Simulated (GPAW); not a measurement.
The system is HfS2.

```xyz
3
Lattice="3.6397 0.0000 0.0000 -1.8198 3.1520 0.0000 0.0000 0.0000 6.0556" Properties=species:S:1:pos:R:3 pbc="T T T"
Hf    0.0000    0.0000    0.0000
S     0.0000    2.1014    1.4294
S     1.8198    1.0507    4.6262
```

The cell is a database's computed one.

```yaml
Program: GPAW 26.7.0
Task: relaxation of cell and atoms
Functional: PBE
Dispersion: D3
Potentials_or_basis: GPAW PAW data sets (gpaw-data 1.2.1)
Cutoff: 600 eV
Basis: pw
k_mesh: 6 × 6 × 3
Occupations: fermi-dirac, width 0.05 eV
Spin: no spin polarisation
```

At the start: pressure 0.6 GPa; volume 23.16 Å³/atom.

Problem. How do energy, volume and symmetry change on relaxing?

Solution. Over 12 steps the energy falls by 4.0 meV/atom and the volume is 22.36 Å³/atom (-3.5 %); space group P-3m1 (No. 164, to 0.05 Å).

Step by step:
| step | energy change (eV) | largest force (eV/Å) | pressure (GPa) | volume (Å³) |
| --- | --- | --- | --- | --- |
| 1 | 0.0000 | 0.2806 | 0.63 | 69.47 |
| 2 | -0.0023 | 0.2126 | 0.27 | 69.56 |
| 3 | -0.0051 | 0.0423 | -0.57 | 69.71 |
| 4 | -0.0055 | 0.0269 | -0.60 | 69.65 |
| 5 | -0.0076 | 0.0460 | -0.48 | 68.87 |
| 6 | -0.0082 | 0.0326 | -0.19 | 68.45 |
| 7 | -0.0086 | 0.0025 | 0.12 | 68.12 |
| 8 | -0.0090 | 0.0279 | 0.30 | 67.91 |
| 9 | -0.0099 | 0.0659 | 0.54 | 67.50 |
| 10 | -0.0109 | 0.0762 | 0.58 | 67.11 |
| 11 | -0.0117 | 0.0460 | 0.32 | 66.97 |
| 12 | -0.0119 | 0.0119 | 0.07 | 67.07 |

Final structure:
```xyz
3
Lattice="3.6316 0.0000 0.0000 -1.8158 3.1451 0.0000 0.0000 0.0000 5.8724" Properties=species:S:1:pos:R:3 pbc="T T T"
Hf    0.0000    0.0000    0.0000
S     0.0000    2.0967    1.4496
S     1.8158    1.0484    4.4228
```

Caveat: the real-space grid changes only in steps as the cell moves.

The PBE+D3 cell relaxation behind this (3 atoms in its input) took 2.5 min of wall time on one thread of Arm Neoverse V2. The host was shared with other jobs, which can slow a run.
